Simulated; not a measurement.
What moves the field gradients of LaBe₁₃?

Cell of run 1: a Materials Project structure (computed, not necessarily an observed phase) whose atoms were relaxed with PBE, the cell held.

Space group Fm-3c (No. 226); a = 10.4075 Å.

```
site  Wyckoff  site symmetry       x       y       z
  La       8a            432  0.2500  0.7500  0.7500
 Be3       8b           m-3.  0.5000  0.0000  0.0000
 Be5      96i            m..  0.8881  0.5000  0.1751
```

One atom of each set is listed; the run and its k-mesh use a cell of 28 atoms with edges of 7.36, 7.36, 7.36 Å.

All runs are DFT with the program (plane waves and PAW, scalar-relativistic unless spin–orbit coupling is named, Γ-centred meshes, Fermi–Dirac smearing where given) in this cell.

Run 1: PBE, atoms relaxed; 420 eV, 6×6×6 k-points, smearing 0.05 eV.
Run 2: r2SCAN, at the relaxed atoms; 500 eV, 6×6×6 k-points, smearing 0.05 eV.
Run 3: PBE with spin–orbit coupling, at the relaxed atoms; 420 eV, 6×6×6 k-points, smearing 0.05 eV.

Question: What does each run give, and what moves the gradients most?

Answer: 

```json
{"run": "1", "Be5 V_zz (η)": "0.15 (0.36)"}
{"run": "2", "Be5 V_zz (η)": "0.15 (0.33)"}
{"run": "3", "Be5 V_zz (η)": "0.15 (0.37)"}
```

V_zz in 10²¹ V/m²; 1 of the 3 sets of like atoms are followed. Against run 1, the gradient tensors on these sites move by at most 0.01 in run 2, 0.00 in run 3. Taken one at a time, the functional (r2SCAN with its higher cutoff) moves the tensors on these sites by up to 0.01 (largest principal value of the change, on Be5), spin–orbit coupling by 0.00.

In runs 1, 2, 3 there is no gap above 0.1 eV, so the gradients can move by 10 % or more with the k-mesh.

Timing: 3 timed runs behind this (inputs of 28 atoms) took 48 s to 5.7 min of wall time each, on one thread of Arm Neoverse V1. Launch command: `dft run input.yaml --threads 1 --pin off --max-ram 2560MiB --backend cpu --events-out ev --progress --plain --runs-dir out`. The hosts were shared, so the times are rough. The program was a development build.
